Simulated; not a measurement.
**CaGeO3 — ⁷³Ge NMR of the central transition**

Cell: a COD entry whose atoms were relaxed with PBE, the cell held.

Space group Pnma (No. 62); a = 5.2688, b = 7.4452, c = 5.2607 Å.

| site | Wyckoff | site symmetry | x | y | z |
| --- | --- | --- | --- | --- | --- |
| Ca | 4c | .m. | 0.0392 | 0.2500 | 0.9922 |
| Ge | 4b | -1 | 0.5000 | 0.0000 | 0.0000 |
| O9 | 4c | .m. | 0.4864 | 0.2500 | 0.0742 |
| O13 | 8d | 1 | 0.2892 | 0.0385 | 0.7097 |

One atom of each set is listed.

Computed with an electronic-structure code: DFT, PBE, plane waves and PAW, scalar-relativistic, 420 eV cutoff, Γ-centred 4×3×4 k-points, Fermi–Dirac smearing 0.02 eV.

⁷³Ge has I = 9/2 and Q = -196.0 mb (Pyykkö 2018); at 28.2 T its Larmor frequency is ν₀ = 42.0 MHz. Only the quadrupole interaction is simulated: positions count from each site's isotropic chemical shift, and J coupling is left out, as are shift anisotropy and dipolar coupling, which fast spinning averages.

Task: Simulate the second-order pattern (fast magic-angle spinning, Gaussian broadening 0.01 kHz) of site Ge (6 O at 1.90–1.91 Å).

Result: The calculation gives C_Q = -2.36 MHz and η = 0.52, so ν_Q = 0.098 MHz and the centre of gravity lies at -4.77 ppm (-0.200 kHz).

(offset (kHz), height): (-0.5040, 0), (-0.4873, 1), (-0.4706, 8), (-0.4539, 8), (-0.4372, 9), (-0.4205, 9), (-0.4038, 9), (-0.3871, 15), (-0.3704, 27), (-0.3537, 29), (-0.3370, 31), (-0.3203, 34), (-0.3036, 37), (-0.2869, 43), (-0.2702, 72), (-0.2535, 100), (-0.2368, 73), (-0.2201, 67), (-0.2034, 66), (-0.1867, 68), (-0.1700, 76), (-0.1533, 96), (-0.1366, 74), (-0.1199, 61), (-0.1033, 54), (-0.0866, 49), (-0.0699, 45), (-0.0532, 42), (-0.0365, 40), (-0.0198, 29), (-0.0031, 1), (0.0136, 0)

At this cell the PBE pressure is 8 GPa, so with PBE the cell would grow if it were relaxed.

The relaxation (5 steps) took 91 s of wall time (91 s of CPU time) and 0.66 GiB at its peak, on 1 thread of Arm Neoverse V2 (aarch64; 8 cores open to the job, memory cap 3.0 GiB, no GPU), a shared host with a load of 0.4 a core.
